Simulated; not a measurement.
# TaAl3: where the electrons are

For TaAl3 at its listed geometry, this session asks how the density differs from that of free atoms, which states sit where, how the functional moves the density and how compression changes the bonding charge.

Method: DFT PBE, scalar-relativistic, plane waves, PAW.

## 1. Starting point

Symmetry: I4/mmm, No. 139, tetragonal system. Conventional cell: a = 3.841 Å, b = 3.841 Å, c = 8.540 Å, α = 90.00°, β = 90.00°, γ = 90.00°. Ta (site symmetry 4/mmm) has 12 Al at 2.72 to 2.87 Å as nearest neighbours. Around Al (site symmetry 4/mmm) lie 4 Ta at 2.72 Å and 8 Al at 2.87 Å. Al (site symmetry -4m2) is surrounded by 8 Al at 2.72 to 2.87 Å and 4 Ta at 2.87 Å.

Coordinates:

```
Ta Al
1.0
     3.84120    0.00000    0.00000
     0.00000    3.84120    0.00000
    -1.92060   -1.92060    4.27010
Ta Al
1 3
Direct
  0.50000 0.50000 0.00000
  0.00000 0.00000 0.00000
  0.25000 0.75000 0.50000
  0.75000 0.25000 0.50000
```

The structure comes from the Crystallography Open Database.

## 2. Ground state at the listed geometry

The input, input.yaml:

```yaml
crystal:
  lattice:
    - [3.8412, 0.0, 0.0]
    - [0.0, 3.8412, 0.0]
    - [-1.9206, -1.9206, 4.2701]
  atoms:
    - { symbol: Ta, position: [0.5, 0.5, 0.0] }
    - { symbol: Al, position: [0.0, 0.0, 0.0] }
    - { symbol: Al, position: [0.25, 0.75, 0.5] }
    - { symbol: Al, position: [0.75, 0.25, 0.5] }
basis:
  ecutwfc: 500
  fft_grid_basis: typed
kpoints:
  mp_grid: { grid: [10, 10, 10] }
hamiltonian:
  xc: pbe
  pseudopotentials: { kind: paw }
scf:
  occupations: { method: gaussian, width: 0.05 }
output:
  forces: true
  stress: true
  eigenvalues: true
  bader: true
  write_density: true
  volumetric_format: npy
  elf: true
```

Command:

```bash
$ dft run input.yaml --threads 1 --pin off --max-ram 2560MiB --backend cpu --events-out ev --progress --plain --runs-dir out
```

What it wrote:

```text
Warning: RAYON_NUM_THREADS=1 ignored (pool sized by the plan → 1); use --threads N
Engine: dft, aarch64-unknown-linux-gnu
Pseudopotentials: kind: paw
Pseudopotential: Ta, paw, valence charge 13, recommended cutoff 420 eV (normal), Ta.paw
Pseudopotential: Al, paw, valence charge 3, recommended cutoff 420 eV (normal), Al.paw
Functional definition: PBE
  parameter kappa = 0.804
  parameter beta = 0.06672455060314922
  exchange = pbe_x(kappa = kappa, mu = beta*pi^2/3)
  correlation = pbe_c(beta = beta)
Crystal: 4 atoms, lattice volume = 63.005 Å³
Basis set: ecut = 500 eV, 1563 PW (Γ), exchange–correlation on 60×60×80 points (8 copies of the dense FFT grid, shifted against one another)
Bands: 15, of which v1, the nominal top of the filled ones, is band 11 counted from 1 (10 counted from 0)
Symmetry: 16 space group operations
Space group: I4/mmm (ITA 139), of the structure as read, at distance tolerance 4.0e-5 Å
k-points: 102 of 1000
Non-local potential: Ta, projectors of the file, l = 0: 3, l = 1: 2, l = 2: 2, l = 3: 1
Non-local potential: Al, projectors of the file, l = 0: 2, l = 1: 2, l = 2: 1
PAW form: soft (Blöchl's): semilocal exchange-correlation on the pseudo side does not see the compensation charge
PAW one-centre angular grid: Ta, 590 points (default); XC on 64 Gauss nodes
PAW one-centre angular grid: Al, 110 points (default); XC on 64 Gauss nodes
Initial density: superposition of atomic densities (neutral atoms: chi_scale 0, normalization atom), corrected by the library's trained network
Initial wavefunctions: pseudopotential atomic-orbital guess
Functional: x = pbe(κ = 0.804, μ = 0.2195149727645171), c = pbe(β = 0.06672455060314922)
SCF iter   1: F=—  HF=-11546.017300 eV  |F-HF|=—  |Δ(HF+E_count)|=         —  Δρ=2.17e-3  dr2=2.77e-3  ethr=1.77e-3  ⟨swp⟩=5.8  Hψ=9291  notcnv=0
preconditioner: auto → Kerker (q_TF=auto, 2.289 Å⁻¹)  [metal: Δε(μ)=0.021 eV  Ē_g=6.106 eV  σ=0.050 eV  W_gap=0.23  n_scr=10 (ndim 8)  ℏωp=17.5 eV  f_vac=0.000  D(μ)=0.73/eV (n_scr^D=0)]
SCF iter   2: F=—  HF=-11546.017305 eV  |F-HF|=—  |Δ(HF+E_count)|=   5.47e-6  Δρ=1.05e-3  dr2=3.66e-4  ethr=1.26e-5  ⟨swp⟩=1.4  Hψ=2533  notcnv=0
SCF iter   3: F=—  HF=-11546.017446 eV  |F-HF|=—  |Δ(HF+E_count)|=   1.41e-4  Δρ=3.15e-4  dr2=4.16e-5  ethr=1.66e-6  ⟨swp⟩=2.0  Hψ=2052  notcnv=0
SCF iter   4: F=—  HF=-11546.017440 eV  |F-HF|=—  |Δ(HF+E_count)|=   6.83e-6  Δρ=3.67e-5  dr2=7.24e-7  ethr=1.89e-7  ⟨swp⟩=2.5  Hψ=2163  notcnv=0
iter 5 did not close the SCF: its close was put off for the readings that it lacked (scf_convergence_deferred on its scf_iter line)
SCF iter   5: F=-11546.017440 eV  HF=-11546.017440 eV  |F-HF|=7.21e-9  |Δ(HF+E_count)|=   2.36e-8  Δρ=4.91e-6  dr2=1.70e-8  ethr=3.29e-9  ⟨swp⟩=2.0  Hψ=2148  notcnv=0
SCF iter   6: F=-11546.017440 eV  HF=-11546.017440 eV  |F-HF|=4.73e-11  |Δ(HF+E_count)|=  1.00e-10  Δρ=7.89e-7  dr2=3.29e-10  ethr=7.71e-11  ⟨swp⟩=2.1  Hψ=5114  notcnv=0
SCF 1 converged in 6 iterations: F = -11546.017440 eV  dr2 = 3.29e-10
SCF converged after 6 iterations
Free energy (F): -11546.017440 eV
Harris-Foulkes:  -11546.017440 eV  (|F-HF|=4.73e-11)
Internal energy: -11546.016458 eV  (E = F + TS)
E sigma→0 (E₀):  -11546.016949 eV
Entropy (-TS):   -0.000981 eV (-0.245 meV/atom)
Fermi energy:    11.805519 eV
--- Per-component energies (eV) ---
  E_band       = -136.739649
  E_kinetic    = 439.178982
  E_local      = -960.228420  (includes V_loc(G=0)·N_el)
  E_nonlocal   = 46.469543
  E_hartree    = 378.369535
  E_xc         = -339.670972
  E_vxc        = -293.570578  (∫ρ·V_xc dr)
  E_paw        = -9799.791997  (= ΣΔE_a)
  E_vpaw       = -125.328305  (= ΣTr[D̂ρ^β])
  E_aug_tail   = 0.000080  (compensation charges beyond the density's cutoff)
  E_ewald      = -1310.343211
  E_smearing   = -0.000981  (= −TS)
  E_closure    = 0.000000  (closes the sum)
  Σ components = -11546.017440   (vs F -11546.017440, Δ=0.00e0)
--- Forces (eV/Å), atoms counted from 1 ---
  atom   1  Ta     0.00000000     0.00000000     0.00000000
  atom   2  Al    -0.00000000    -0.00000000     0.00000000
  atom   3  Al     0.00000000     0.00000000     0.00000000
  atom   4  Al     0.00000000     0.00000000     0.00000000
  max |Σ_I F_I| component: 4.68e-29 eV/Å
--- Stress (GPa, compression-positive) ---
        1.755284       0.000000       0.000000
        0.000000       1.755284       0.000000
        0.000000       0.000000       1.398978
  P = ⅓ Tr σ = 1.6365 GPa (16.365 kbar)
--- Band table (eV; the first three rows and the last of 102) ---
  k-point 0: bands = ["-55.8209", "-22.4456", "-22.4456", "-22.2633", "0.8781", "7.7843", "8.7988", "8.9548", "9.5707", "9.5707", "11.9667", "13.0893", "13.0893", "13.5243", "13.7635"]
  k-point 1: bands = ["-55.8209", "-22.4456", "-22.4456", "-22.2638", "0.9700", "7.0173", "8.8882", "9.5682", "9.6247", "9.6247", "11.9848", "13.0003", "13.0003", "13.3127", "13.7251"]
  k-point 2: bands = ["-55.8209", "-22.4457", "-22.4457", "-22.2651", "1.2432", "5.9432", "8.7294", "9.7815", "9.7815", "10.5040", "12.0333", "12.7393", "12.7393", "12.8134", "14.2830"]
  k-point 101: bands = ["-55.8193", "-22.4878", "-22.4874", "-22.2565", "5.1227", "6.3506", "6.3929", "6.7934", "9.0191", "9.3016", "9.9011", "11.8338", "13.2691", "13.9194", "15.1038"]
--- Bader charges: 4 sites ---
  site symbol  charge [e]  shift [e]
     0     Ta     -0.9946     0.0060
     1     Al      0.3683     0.0065
     2     Al      0.3131     0.0002
     3     Al      0.3131     0.0002
  estimated error of the sums over rays = 8.0e-4 e
```

Wall time 1.9 min (1 thread of Arm Neoverse N1, shared host); peak memory 0.4 GiB.

## 3. The fields of the base run

Axes a, b and c in the maps are those of this run's conventional cell (a, b, c = 3.841, 3.841, 8.540 Å).

Density in a lattice plane of the grid's cell (edges 3.84 and 8.54 Å, at 0.000 of the third edge), which holds Ta and Al.

Values in e/Å³, 12 rows by 6 columns:
```
0.13 0.21 0.21 0.20 0.21 0.21
0.13 0.16 0.21 0.18 0.21 0.16
0.14 0.18 0.14 0.06 0.14 0.18
0.22 0.24 0.25 0.18 0.25 0.24
2.38 0.80 0.23 0.20 0.23 0.80
3.06 2.93 0.22 0.17 0.22 2.93
2.38 0.80 0.23 0.20 0.23 0.80
0.22 0.24 0.25 0.18 0.25 0.24
0.14 0.18 0.14 0.06 0.14 0.18
0.13 0.16 0.21 0.18 0.21 0.16
0.13 0.21 0.21 0.20 0.21 0.21
0.07 0.17 0.22 0.17 0.22 0.17
```
Columns run along the first of these edges and rows up along the second, over one cell in 6 and 12 even steps from the bottom left corner. Atoms in the plane (fractional): Ta at (0.00, 0.50), Al at (0.00, 0.00), Al at (0.50, 0.75), Al at (0.50, 0.25).

ELF in the same plane.

Ten even steps from '0' (0.00) to '9' (0.70):
```
0179767971
2488888884
2367767763
2354101453
4574020475
5687101786
2368868863
6535787535
7962464269
0771353177
7962464269
6535787535
2368868863
5687101786
4574020475
2354101453
2367767763
2488888884
0179767971
3069757960
```
Columns run along the first of these edges and rows up along the second, over one cell in 10 and 20 even steps from the bottom left corner. Atoms in the plane (fractional): Ta at (0.00, 0.50), Al at (0.00, 0.00), Al at (0.50, 0.75), Al at (0.50, 0.25).

Both are smooth fields of the valence electrons: close to the nuclei they are not physical.

Outside the cores ELF peaks at 0.68 beside Al, off the lines to its neighbours, 1.1 Å from Al.

The reference for the deformation density is the superposition of neutral spherical atoms (taken from a run stopped after its first cycle, not shown).

Deformation density: the crystal less neutral atoms. These are valence pseudo-densities (PAW): inside the atomic spheres they are not the true ones.

Deformation density in a lattice plane of the grid's cell (edges 3.84 and 3.84 Å, at 0.000 of the third edge), which holds Ta and Al.

Ten even steps from '0' (-161.07 × 10⁻³ e/Å³) to '9' (42.68 × 10⁻³ e/Å³):
```
554567888888888888876545
445567888877777888876554
556778888766566788887765
777889988654345688998877
888899987642124678999888
888888887641014678888888
888887778874247887778888
888765556998689965556788
887754213686468631245778
887653101464146410135678
887754213686468631245778
888765556998689965556788
888887778874247887778888
888888887641014678888888
888899987642124678999888
777889988654345688998877
556778888766566788887765
445567888877777888876554
554567888888888888876545
554567888888888888876545
```
Columns run along the first of these edges and rows up along the second, over one cell in 24 and 20 even steps from the bottom left corner. Atoms in the plane (fractional): Ta at (0.50, 0.50), Al at (0.00, 0.00).

- Al–Ta (2.72 Å): Δρ is +0.03 e/Å³ at the midpoint.
- Al–Al (2.72 Å): Δρ is +0.02 e/Å³ at the midpoint.
- Al–Al (2.87 Å): Δρ is +0.008 e/Å³ at the midpoint.
- Outside the cores the largest gain is 0.05 e/Å³, 1.7 Å from a Ta nucleus, and the largest loss 0.11 e/Å³, at the edge of the Ta core regions.
- In all about 0.19 e an atom is rearranged against the free atoms.
- Bader charges: Ta −0.99 and Al +0.33 e.

## 4. Densities by energy window

The windows are set from the levels of the base run, in eV from its Fermi level.

Edit input.yaml of step 2 so:

```diff
@@ -20,9 +20,26 @@
   occupations: { method: gaussian, width: 0.05 }
+  n_extra_bands: 6
 output:
   forces: true
-  stress: true
+  stress: false
   eigenvalues: true
-  bader: true
-  write_density: true
+  bader: false
+  write_density: false
   volumetric_format: npy
-  elf: true
+  band_densities:
+    - { e_range: [-0.25, 0.25] }
+    - { e_range: [-1.2, 0.0] }
+    - { e_range: [0.0, 1.2] }
+    - { e_range: [-10.95, -7.28] }
+    - { e_range: [-7.28, -3.64] }
+  dos:
+    e_range: [-30, 8]
+    de: 0.02
+    method: { smearing: { sigma: 0.03, scheme: gaussian } }
+    projected: { site_lists: { Al: [Al], Ta: [Ta] } }
+checkpoint:
+  read: start.run
+  write: ck
+  compress: false
+  write_wavefunctions: false
+  write_every: 100000
```

Command:

```bash
$ dft run input.yaml --threads 1 --pin off --max-ram 2560MiB --backend cpu --events-out ev --progress --plain --runs-dir out
```

What it wrote:

```text
Warning: RAYON_NUM_THREADS=1 ignored (pool sized by the plan → 1); use --threads N
scf.n_extra_bands = 6 over 11 filled bands (N_el = 22.0): the run solves 17 bands
[... 9 set-up lines as earlier in the session ...]
Crystal: 4 atoms, lattice volume = 63.005 Å³
Basis set: ecut = 500 eV, 1563 PW (Γ), exchange–correlation on 60×60×80 points (8 copies of the dense FFT grid, shifted against one another)
Bands: 17, of which v1, the nominal top of the filled ones, is band 11 counted from 1 (10 counted from 0)
[... 2 set-up lines as earlier in the session ...]
k-points: 102 of 1000
[... 5 set-up lines as earlier in the session ...]
Initial density: read from a saved state, or passed on in memory by an earlier SCF of this step, an earlier step, the calling program or the single point that the run made first
Stability of the state it starts from, as read at its close in the unpolarized treatment: not read negative (Ritz values of 1 − χ₀K, real part plus size of imaginary part, from 0.99 to 2.2, by its mixing steps under the symmetry group of the SCF that read it)
[... 2 set-up lines as earlier in the session ...]
iter 1 solved again at ethr=7.72e-8 eV; its pass at ethr=3.10e-3 eV (dr2=1.70e-5 eV) is discarded
SCF iter   1: F=—  HF=-11546.017440 eV  |F-HF|=—  |Δ(HF+E_count)|=         —  Δρ=7.67e-7  dr2=3.84e-10  ethr=7.72e-8  ⟨swp⟩=3.0  Hψ=14760  notcnv=0
eigensolver tolerance schedule: the retry pair's looser diagonalisation over-reported the residual by 44280.81 of it (diagonalisation noise at an unbounded share of the residual, at the tolerance the schedule requests for it); recorded, not acted on — ethr = c·dr2/N_el stays at c = 1.0e-1
preconditioner: auto → Kerker (q_TF=auto, 2.289 Å⁻¹)  [metal: Δε(μ)=0.032 eV  Ē_g=6.969 eV  σ=0.050 eV  W_gap=0.34  n_scr=10 (ndim 8)  ℏωp=17.5 eV  f_vac=0.000  D(μ)=0.79/eV (n_scr^D=2)]
SCF iter   2: F=-11546.017440 eV  HF=-11546.017440 eV  |F-HF|=2.73e-11  |Δ(HF+E_count)|=   2.92e-9  Δρ=5.20e-7  dr2=1.45e-10  ethr=1.74e-12  ⟨swp⟩=6.1  Hψ=7706  notcnv=0
SCF 1 converged in 2 iterations: F = -11546.017440 eV  dr2 = 1.45e-10
SCF converged after 2 iterations
Free energy (F): -11546.017440 eV
Harris-Foulkes:  -11546.017440 eV  (|F-HF|=2.73e-11)
Internal energy: -11546.016458 eV  (E = F + TS)
E sigma→0 (E₀):  -11546.016949 eV
Entropy (-TS):   -0.000981 eV (-0.245 meV/atom)
Fermi energy:    11.805521 eV
--- Per-component energies (eV) ---
  E_band       = -136.739630
  E_kinetic    = 439.178956
  E_local      = -960.228290  (includes V_loc(G=0)·N_el)
  E_nonlocal   = 46.469539
  E_hartree    = 378.369427
  E_xc         = -339.670967
  E_vxc        = -293.570572  (∫ρ·V_xc dr)
  E_paw        = -9799.791992  (= ΣΔE_a)
  E_vpaw       = -125.328297  (= ΣTr[D̂ρ^β])
  E_aug_tail   = 0.000080  (compensation charges beyond the density's cutoff)
  E_ewald      = -1310.343211
  E_smearing   = -0.000981  (= −TS)
  E_closure    = -0.000000  (closes the sum)
  Σ components = -11546.017440   (vs F -11546.017440, Δ=0.00e0)
--- Forces (eV/Å), atoms counted from 1 ---
  atom   1  Ta     0.00000000     0.00000000     0.00000000
  atom   2  Al    -0.00000000     0.00000000     0.00000000
  atom   3  Al     0.00000000     0.00000000    -0.00000000
  atom   4  Al     0.00000000     0.00000000     0.00000000
  max |Σ_I F_I| component: 4.98e-29 eV/Å
--- Band table (eV; the first three rows and the last of 102) ---
  k-point 0: bands = ["-55.8209", "-22.4456", "-22.4456", "-22.2633", "0.8781", "7.7843", "8.7988", "8.9548", "9.5707", "9.5707", "11.9667", "13.0893", "13.0893", "13.5243", "13.7635", "16.1824", "16.7398"]
  k-point 1: bands = ["-55.8209", "-22.4456", "-22.4456", "-22.2638", "0.9700", "7.0173", "8.8882", "9.5682", "9.6247", "9.6247", "11.9848", "13.0003", "13.0003", "13.3127", "13.7251", "16.7036", "16.7036"]
  k-point 2: bands = ["-55.8209", "-22.4457", "-22.4457", "-22.2651", "1.2432", "5.9432", "8.7294", "9.7815", "9.7815", "10.5040", "12.0333", "12.7393", "12.7393", "12.8134", "14.2830", "16.7078", "16.7078"]
  k-point 101: bands = ["-55.8193", "-22.4878", "-22.4874", "-22.2565", "5.1227", "6.3506", "6.3929", "6.7934", "9.0191", "9.3016", "9.9011", "11.8338", "13.2691", "13.9194", "15.1038", "15.5905", "16.2696"]
--- Band densities, each state counted as filled ---
  window                                       electrons  max residual (eV)  cut levels
  e_range: [-0.25, 0.25]                        0.342000             3.1e-4           0
  e_range: [-1.2, 0]                            1.540000             2.3e-6           0
  e_range: [0, 1.2]                             1.732000             3.8e-4           0
  e_range: [-10.95, -7.28]                      2.010000             2.4e-6           0
  e_range: [-7.28, -3.64]                       4.414000             2.2e-6           0
```

It took 13 s on 1 thread of Arm Neoverse N1, shared host; peak memory 0.4 GiB.

```csv
window (eV from the Fermi level),what it holds,electrons a cell,main Löwdin character
−10.9 to −7.3 eV,the lower third of the occupied valence band,2.01,"Al 3p (45 %), Al 3s (40 %) and Ta 6s (10 %)"
−7.3 to −3.6 eV,the middle third of the occupied valence band,4.41,"Al 3p (50 %), Al 3s (25 %) and Ta 5d (20 %)"
−1.2 to 0.0 eV,the filled states just under the Fermi level,1.54,Ta 5d (70 %) and Al 3p (25 %)
−0.25 to +0.25 eV,the states at the Fermi level,0.34,Ta 5d (75 %) and Al 3p (20 %)
0.0 to +1.2 eV,the empty states just over the Fermi level,1.73,"Ta 5d (50 %), Al 3p (30 %) and Al 3s (10 %)"
```

Density of the states at the Fermi level, scaled to one electron a cell, in a lattice plane of the grid's cell (edges 3.84 and 3.84 Å, at 0.000 of the third edge), which holds Ta and Al.

Values in 10⁻³ per Å³, 12 rows by 12 columns:
```
 0.79  2.33  6.66  8.30  6.60  4.61  3.70  4.61  6.60  8.30  6.66  2.33
 3.63  6.66 11.69 13.88 12.92  9.70  7.35  9.70 12.92 13.88 11.69  6.66
 5.75  8.30 13.88 20.47 25.60 22.01 14.16 22.01 25.60 20.47 13.88  8.30
 4.49  6.60 12.92 25.60 45.65 48.51 29.47 48.51 45.65 25.60 12.92  6.60
 3.07  4.61  9.70 22.01 48.51 60.66 46 60.66 48.51 22.01  9.70  4.61
 2.52  3.70  7.35 14.16 29.47 46 49.29 46 29.47 14.16  7.35  3.70
 3.07  4.61  9.70 22.01 48.51 60.66 46 60.66 48.51 22.01  9.70  4.61
 4.49  6.60 12.92 25.60 45.65 48.51 29.47 48.51 45.65 25.60 12.92  6.60
 5.75  8.30 13.88 20.47 25.60 22.01 14.16 22.01 25.60 20.47 13.88  8.30
 3.63  6.66 11.69 13.88 12.92  9.70  7.35  9.70 12.92 13.88 11.69  6.66
 0.79  2.33  6.66  8.30  6.60  4.61  3.70  4.61  6.60  8.30  6.66  2.33
 0.72  0.79  3.63  5.75  4.49  3.07  2.52  3.07  4.49  5.75  3.63  0.79
```
Columns run along the first of these edges and rows up along the second, over one cell in 12 and 12 even steps from the bottom left corner. Atoms in the plane (fractional): Ta at (0.50, 0.50), Al at (0.00, 0.00).

Löwdin projections on the PAW files' atomic orbitals give Ta 5d (75 %) and Al 3p (20 %). In space (atomic cells sized by Bader volumes) the density divides as Ta about 70 % and Al about 30 %. 

(Part 1 of 2 ends here.)
